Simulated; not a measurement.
Notes on CsBrF6

```yaml
crystal:
  lattice:
    - [5.30348, 0.00000, 0.00000]
    - [-0.60046, 5.26938, 0.00000]
    - [-0.60046, -0.67277, 5.22625]
  atoms:
    - { symbol: F, position: [0.07780, 0.80890, 0.70420] }
    - { symbol: F, position: [0.70420, 0.07780, 0.80890] }
    - { symbol: F, position: [0.80890, 0.70420, 0.07780] }
    - { symbol: F, position: [0.92220, 0.19110, 0.29580] }
    - { symbol: F, position: [0.29580, 0.92220, 0.19110] }
    - { symbol: F, position: [0.19110, 0.29580, 0.92220] }
    - { symbol: Cs, position: [0.50000, 0.50000, 0.50000] }
    - { symbol: Br, position: [0.00000, 0.00000, 0.00000] }
```

The numbers come from plane-wave PAW DFT: PBEsol, no spin polarisation, 420 eV, 5×5×5 Γ-centred k points, fermi-dirac occupations (width 0.1 eV). Nothing was relaxed.

Question: What is the band gap?

Answer: The gap on the k mesh is 4.13 eV; the mesh may miss the band edges, so the true gap of this level can be smaller.

Question: What is the character of the valence top and the conduction bottom?

Answer: Within 0.7 eV of the edges, the states project mainly on F p (78 %) and Br s (19 %) below the gap and on Br p (51 %) and F p (43 %) above it.

Question: What does the stress say?

Answer: The pressure is 0.1 GPa (compression positive), so with the atoms held at these fractions the cell is close to zero pressure.

Question: Are the atoms at rest?

Answer: Nearly at rest: the largest force is 0.031 eV/Å.

Question: How is the charge shared?

Answer: Bader charges in e: Cs +0.95, Br +2.34, F -0.55. In the mean Br gives up most and F takes most.

Origin: a database entry at a rescaled volume. Caveats: an odd or shifted mesh can miss the band edges, so this level's true gap may be smaller.

Run time: the run behind this (8 atoms in its input) needed 57 s (wall time) on one thread (processor not recorded). The program was a development build.
